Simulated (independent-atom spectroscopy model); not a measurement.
# VS₂: neutron scattering length density

Material: VS₂, density 3.479 g/cm³ (from a DFT-relaxed cell). Computed from tabulated neutron scattering lengths and cross sections; absorption goes as the wavelength, and magnetic scattering is left out.

Wavelength 4.75 Å.

```
Scattering length density                                : 0.956 × 10⁻⁶ Å⁻²
Critical q                                               : 0.00693 Å⁻¹
Absorption coefficient                                   : 0.295 cm⁻¹
Incoherent coefficient                                   : 0.0927 cm⁻¹
N × coherent cross section (no crystal structure)        : 0.0374 cm⁻¹
1/e length, absorption and incoherent                    : 25.8 mm
X-ray scattering length density at Cu Kα (rₑNΣf₁, Henke) : 28.6 × 10⁻⁶ Å⁻²
```
